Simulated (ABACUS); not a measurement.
InAs, 4 atoms in the cell. It takes space group P6_3mc (No. 186, hexagonal). Conventional cell: a = 4.311 Å, b = 4.311 Å, c = 7.089 Å, α = 90.00°, β = 90.00°, γ = 120.00°. In (site symmetry 3m) has 4 As at 2.64 to 2.65 Å as nearest neighbours. As (site symmetry 3m) has 4 In at 2.64 to 2.65 Å as nearest neighbours. Measurements of this composition are mostly on another form, of space group No. 216.

- Program: ABACUS 3.10.1
- Task: band structure
- Functional: r2SCAN
- Potentials or basis: SG15 ONCV 1.2 PBE
- Cutoff: 1320 eV
- Density cutoff: 5279 eV
- Basis: plane waves
- Occupations: fermi-dirac, width 0.05 eV
- Spin: no spin polarisation
- Radial cutoff of the potentials (pseudo_rcut): 7 bohr
- Threshold of the eigensolver: 1e-07 Ry
- Density: read from an earlier self-consistent run
- Path: G-M-K-G-A-L-H-A, L-M, K-H
- Points for each segment of the path: 10
- SCF threshold on the density: 1e-08
- Max SCF steps: 100
- Eigensolver: dav
- Mixing: broyden
- Mixing share: 0.7
- Symmetry key: -1
- Bands: 28

Potentials or basis: SG15 ONCV 1.2 PBE, plane waves.

Launch:

```console
$ OMP_NUM_THREADS=1 mpirun -np 4 abacus > log
```

Hardware: 4 MPI ranks on Intel(R) Xeon(R) Platinum 8488C (Sapphire Rapids), with other jobs on the host.

Estimate the wall time of this run.

Run time: 4.1 min on 4 MPI ranks on Intel(R) Xeon(R) Platinum 8488C (Sapphire Rapids), with other jobs on the host, peak memory 1.3 GiB a rank. Counts: scf iterations 1, k points 93, bands 28, ranks 4.
